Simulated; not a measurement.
## SiO2: one atom moved over a plane

All numbers below come from DFT PBE, scalar-relativistic, plane waves, PAW. Settings: plane waves to 420 eV, k-mesh 6×6×6 (Γ-centred), Gaussian smearing 0.05 eV. No spin polarisation. Energies are free energies at this smearing, counted from the undisturbed cell; pressure is positive in compression.

Reference structure (relaxed at this level; this form isn't the usual structure):

```yaml
crystal:
  lattice:
    - [-2.51337, 2.51337, 3.68939]
    - [2.51337, -2.51337, 3.68939]
    - [2.51337, 2.51337, -3.68939]
  atoms:
    - { symbol: Si, position: [0.00000, 0.00000, 0.00000] }
    - { symbol: Si, position: [0.75000, 0.25000, 0.50000] }
    - { symbol: O, position: [0.96701, 0.62500, 0.84201] }
    - { symbol: O, position: [0.37500, 0.21701, 0.34201] }
    - { symbol: O, position: [0.78299, 0.12500, 0.15799] }
    - { symbol: O, position: [0.87500, 0.03299, 0.65799] }
```

Atom 1 (Si) is moved by p along (0.707, 0.707, 0.000) and q along (0.000, 0.000, 1.000) (Å), all else fixed. Points are written (p, q).

Energy above the undisturbed cell in eV/cell (a dash: not computed):

| p \ q | -0.200 | -0.100 | 0.000 | 0.100 | 0.200 |
| --- | --- | --- | --- | --- | --- |
| -0.200 | 1.39 | 0.89 | 0.86 | 1.34 | 2.33 |
| -0.100 | ? | 0.38 | ? | 0.49 | 1.19 |
| 0.000 | ? | 0.21 | 0.00 | 0.21 | ? |
| 0.100 | ? | 0.38 | ? | 0.49 | 1.19 |
| 0.200 | 1.39 | 0.89 | 0.86 | 1.34 | 2.33 |

Q: Fill in the withheld energies.

A: (-0.100, -0.200): 0.97; (-0.100, 0.000): 0.21; (0.000, -0.200): 0.82; (0.000, 0.200): 0.82; (0.100, -0.200): 0.97; (0.100, 0.000): 0.21.

Timing: 13 of the runs behind this (PBE single point; inputs of 6 atoms) took 4.7 to 16 s of wall time each (median 10 s), on 1 to 2 threads of Arm Neoverse V2. Launch command of the longest: `dft run input.yaml --threads 2 --pin off --max-ram 5120MiB --backend cpu --events-out ev --progress --plain --runs-dir out`. The hosts were shared, so the times are rough. The program was a development build.
